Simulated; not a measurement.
Run this with the Python package of the program (0.2.0) and show what comes out.

`analyse.py`
```python
"""Bonding analysis of Cs2ZrCl6."""

from collections import Counter
from pathlib import Path
import json
import warnings

import dft
from ase import Atoms
from ase.io import write
from ase.io.cube import read_cube_data
from ase.units import Bohr
import numpy as np
from pymatgen.core import Structure


def main() -> None:
    warnings.simplefilter("ignore", dft.DeckWarning)

    system = (
        dft.Lattice.of((0.0, 5.2035, 5.2035), (5.2035, 0.0, 5.2035), (5.2035, 5.2035, 0.0))
        .atom("Cs", (0.25, 0.25, 0.25))
        .atom("Cs", (0.75, 0.75, 0.75))
        .atom("Zr", (0.0, 0.0, 0.0))
        .atom("Cl", (0.765, 0.235, 0.235))
        .atom("Cl", (0.235, 0.765, 0.235))
        .atom("Cl", (0.235, 0.765, 0.765))
        .atom("Cl", (0.765, 0.235, 0.765))
        .atom("Cl", (0.235, 0.235, 0.765))
        .atom("Cl", (0.765, 0.765, 0.235))
    )

    base = (
        system.calculation()
        .kpoints(spacing=0.4)
        .occupations("Fixed")
        .density()
        .output_files(volumetric_format="cube")
        .band_table()
        .xc_energy_on_converged_density(["revpbe", "blyp", "rpbe"])
        .populations()
    )
    done = base.run(events_out="events.ndjson")
    summary = done.report
    with open("events.ndjson") as stream:
        kinds = Counter(json.loads(line)["event"] for line in stream)
    print("events:", {kind: kinds[kind] for kind in ("scf_iter", "scf_done", "notice", "finished")})

    print(f"free energy      {summary['free_energy_ev']:.5f} eV")
    print(f"per atom         {summary['free_energy_ev'] / len(done.lattice.sites):.5f} eV")
    print(f"SCF iterations   {summary['n_iterations']}  (converged: {summary['converged']})")

    image = Atoms([s.symbol for s in done.lattice.sites], positions=[s.position_ang for s in done.lattice.sites], cell=done.lattice.cell_ang, pbc=True)
    write("final.extxyz", image)

    # cube files hold the density in electrons per cubic bohr
    folder = Path(done.write_results("cubes"))
    print("\n".join((folder / "rho.cube").read_text().splitlines()[: 6 + 6]))
    values, cube_atoms = read_cube_data(str(folder / "rho.cube"))
    print("electrons from the file:", round(values.mean() * cube_atoms.get_volume() / Bohr ** 3, 3))

    # direct or indirect, as far as the mesh can tell
    levels = np.array(summary["eigenvalues_ev"])
    filled = round(summary["n_electrons"] / 2)
    top, bottom = levels[:, filled - 1], levels[:, filled]
    print("top of band", filled, "at k =", summary["kpoints_frac"][top.argmax()], f"{top.max():.4f} eV")
    print("bottom of band", filled + 1, "at k =", summary["kpoints_frac"][bottom.argmin()], f"{bottom.min():.4f} eV")
    print(f"gap by band count {bottom.min() - top.max():.3f} eV, least direct gap {(bottom - top).min():.3f} eV")

    final = Structure(done.lattice.cell_ang, [s.symbol for s in done.lattice.sites], [s.position_frac for s in done.lattice.sites])
    # shortest distances, periodic images included
    shortest = {}
    for site, neighbours in zip(final, final.get_all_neighbors(5.0)):
        for other in neighbours:
            pair = "-".join(sorted((site.specie.symbol, other.specie.symbol)))
            shortest[pair] = min(shortest.get(pair, 9e9), other.nn_distance)
    for pair, distance in sorted(shortest.items(), key=lambda item: item[1]):
        print(f"shortest {pair:6s} {distance:.4f} A")

    print("other functionals on this density (not self-consistent, eV)")
    for entry in summary.get("xc_energy_on_converged_density", []):
        print(entry["functional"], {k: round(v, 3) for k, v in entry.items() if isinstance(v, float)})

    files = Path(done.write_results("tables"))
    print((files / "populations.tsv").read_text())


if __name__ == "__main__":
    main()
```

```console
$ python analyse.py
events: {'scf_iter': 6, 'scf_done': 1, 'notice': 2, 'finished': 1}
free energy      -22020.45013 eV
per atom         -2446.71668 eV
SCF iterations   6  (converged: True)
dft rho
values in e/bohr^3 (x slowest, z fastest)
    9    0.000000    0.000000    0.000000
   50    0.000000    0.196664    0.196664
   50    0.196664    0.000000    0.196664
   50    0.196664    0.196664    0.000000
   55   55.000000    4.916595    4.916595    4.916595
   55   55.000000   14.749785   14.749785   14.749785
   40   40.000000    0.000000    0.000000    0.000000
   17   17.000000    4.621599    9.833190    9.833190
   17   17.000000    9.833190    4.621599    9.833190
   17   17.000000   15.044781    9.833190    9.833190
electrons from the file: 72.0
top of band 36 at k = [0.0, 0.0, 0.0] 2.2662 eV
bottom of band 37 at k = [0.0, 0.3333333333333333, 0.3333333333333333] 6.0424 eV
gap by band count 3.776 eV, least direct gap 3.789 eV
shortest Cl-Zr  2.4456 A
shortest Cl-Cl  3.4587 A
shortest Cl-Cs  3.6827 A
shortest Cs-Zr  4.5064 A
other functionals on this density (not self-consistent, eV)
revpbe {'e_xc_with_core_ev': -18235.72}
blyp {'e_xc_with_core_ev': -18281.85}
rpbe {'e_xc_with_core_ev': -18249.511}
# site	symbol	l	j	q
# orbitals = lowdin
# n_electrons = 72.000000
# spilling = 0.003691
0	Cs	0_5S	-	1.987392
0	Cs	0_6S	-	0.251322
0	Cs	1_5P	-	5.979909
1	Cs	0_5S	-	1.987392
1	Cs	0_6S	-	0.251322
1	Cs	1_5P	-	5.979909
2	Zr	0_4S	-	1.966871
2	Zr	0_5S	-	0.483662
2	Zr	1_4P	-	5.995601
2	Zr	2_4D	-	2.505769
3	Cl	0_3S	-	1.888774
3	Cl	1_3P	-	5.502080
4	Cl	0_3S	-	1.888774
4	Cl	1_3P	-	5.502080
5	Cl	0_3S	-	1.888774
5	Cl	1_3P	-	5.502080
6	Cl	0_3S	-	1.888774
6	Cl	1_3P	-	5.502080
7	Cl	0_3S	-	1.888774
7	Cl	1_3P	-	5.502080
8	Cl	0_3S	-	1.888774
8	Cl	1_3P	-	5.502080
```

It writes `final.extxyz`:
```text
9
Lattice="0.0 5.2035 5.2035 5.2035 0.0 5.2035 5.2035 5.2035 0.0" Properties=species:S:1:pos:R:3 pbc="T T T"
Cs       2.60175000       2.60175000       2.60175000
Cs       7.80525000       7.80525000       7.80525000
Zr       0.00000000       0.00000000       0.00000000
Cl       2.44564500       5.20350000       5.20350000
Cl       5.20350000       2.44564500       5.20350000
Cl       7.96135500       5.20350000       5.20350000
Cl       5.20350000       7.96135500       5.20350000
Cl       5.20350000       5.20350000       2.44564500
Cl       5.20350000       5.20350000       7.96135500
```

Reading the output:
- Absolute energies stand on the zero of these potentials, so only differences at equal settings mean something.
- Spin is left out of this run.
- Along an axis with an odd division the mesh misses the point at one half; a gap read on a finite mesh is an upper bound on this functional's gap.
- Semilocal gaps usually lie well under measured ones.
- No functional is typed, so the default, PBE, holds.
- Densities and potentials on the grid are those of the valence electrons, and inside the cores they hang on the potentials used.
- The structure is a deposited one; some such entries were measured under pressure or heat, so a shift against it needn't be the functional's error alone.
- Levels are Kohn-Sham eigenvalues on this mesh, without spin-orbit coupling.
- Finished in 4 s on 1 thread of Intel(R) Xeon(R) Platinum 8488C (Sapphire Rapids) (shared host), peak memory 0.62 GiB.

(Lines on the test bed's own set-up are left out of the output.)
